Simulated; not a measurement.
ZnPt₃: pressure against volume

ZnPt₃, Pm-3m, a = 3.895 Å. The structure is a COD entry; whether it is the stable form wasn't checked. The program: r2SCAN, PAW, 500 eV, Γ-centred 12×12×12 mesh on 4 atoms, Gaussian smearing 0.10 eV; no spin polarisation. Symmetry fixes shape and atoms, so the cell is only scaled; pressure is positive in compression.

```
V (Å³/atom) P (GPa)
     13.001    42.06
     13.444    28.44
     13.888    17.14
     14.331     7.77
     14.774     0.00
     15.217        ?
     15.661   -11.71
     16.252   -17.32
```

Question: Take V0 = 14.774 Å³/atom, fit the third-order Birch–Murnaghan form to the other rows, and predict the missing pressure.

Answer: With the Eulerian strain f = ½[(V0/V)^(2/3) − 1] and y = P/[3f(1 + 2f)^(5/2)], the form is the line y = B0 + 1.5 B0 (B0′ − 4) f. Rows (f, y): 0.04448, 254.7; 0.03246, 249.6; 0.02105, 244.8; 0.01025, 240.2; -0.01906, 225.7; -0.03079, 219.8. Means f = 0.009732, y = 239.13; Σ(Δf)² = 0.004323, ΣΔfΔy = 2.014; the slope is their ratio. y = 234.6 + 465.8 f GPa, so B0 = 234.6 GPa and B0′ = 4 + 2 × (465.8)/(3 × 234.6) = 5.32. At V = 15.217, f = -0.00975, y = 230.06 and P = -6.41 GPa. The run gave -6.42 GPa, so the fit is 0.01 GPa too high, within the rms miss on the fitted rows (0.05 GPa).

Spin–orbit coupling is left out, which can shift energies with elements as heavy as these.

Wall times with 4 atoms in the input, where recorded: r2SCAN single point (7 runs), 9.9 to 23 s each; r2SCAN cell relaxation, 83 s. They ran on one thread of Arm Neoverse V2 or Intel Xeon 6975P-C (Granite Rapids). The times give a sense of scale, and aren't a controlled comparison. The hosts were shared, and the program was a development build.
